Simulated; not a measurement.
Here is a calculation.

Contents of input.yaml:

```yaml
crystal:
  lattice:
    - [8.27706003, 0.0, 0.0]
    - [0.0, 4.40433797, 2.4810154021]
    - [0.0, -4.40433797, 2.4810154021]
  atoms:
    - { symbol: Si, position: [0.06267094, 0.65976343, 0.33132652] }
    - { symbol: Si, position: [0.56267094, 0.33132652, 0.65976343] }
    - { symbol: Si, position: [0.43732906, 0.65976343, 0.33132652] }
    - { symbol: Si, position: [0.93732906, 0.33132652, 0.65976343] }
    - { symbol: O, position: [0.95668027, 0.96807212, 0.53467447] }
    - { symbol: O, position: [0.5, 0.39658322, 0.39658322] }
    - { symbol: O, position: [0.04331973, 0.53467447, 0.96807212] }
    - { symbol: O, position: [0.75, 0.42638748, 0.73876801] }
    - { symbol: O, position: [0.45668027, 0.53467447, 0.96807212] }
    - { symbol: O, position: [0.25, 0.73876801, 0.42638748] }
    - { symbol: O, position: [0.54331973, 0.96807212, 0.53467447] }
    - { symbol: O, position: [0.0, 0.39658322, 0.39658322] }
hamiltonian:
  xc: rpbe
  pseudopotentials: { kind: paw }
kpoints:
  mp_grid: { grid: [4, 6, 6] }
scf:
  occupations: { method: fermi_dirac, width: 0.05 }
output:
  forces: true
  stress: true
  eigenvalues: true
relax:
  f_tol: 0.01
  max_steps: 40
  cell: { stress_tol: 0.05 }
```

Potentials or basis: built-in PAW.

Run with:

```console
$ dft run input.yaml --threads 4 --pin off --max-ram 11264MiB --backend cpu --events-out ev --progress --plain --runs-dir out
```

(1) Predict the relaxed volume.

(2) Estimate the band gap on the k mesh.

(3) Predict the space group after relaxing (to 0.05 Å).

(4) What does it give for the relaxed cell?

Results:

(1) 16.09 Å³/atom.

(2) 5.64 eV, direct.

(3) Ama2 (No. 40).

(4) a = 8.459 Å, b = 5.153 Å, c = 5.153 Å, α = 120.73°, β = 90.00°, γ = 90.00°.

Caveat: the plane-wave basis is chosen anew once the cell has moved, so the energies of steps on either side of that aren't comparable; the pressure holds a Pulay correction of +0.4 GPa for the finite cutoff; the PAW data sets come from PBE, with cores solved anew for the run's functional, which leaves a small shift of forces and pressure.

The RPBE cell relaxation behind this (12 atoms in its input) took 64 s of wall time on 4 threads of Arm Neoverse V2, with a peak memory of 0.62 GiB. The host was shared with other jobs. The program was a development build.
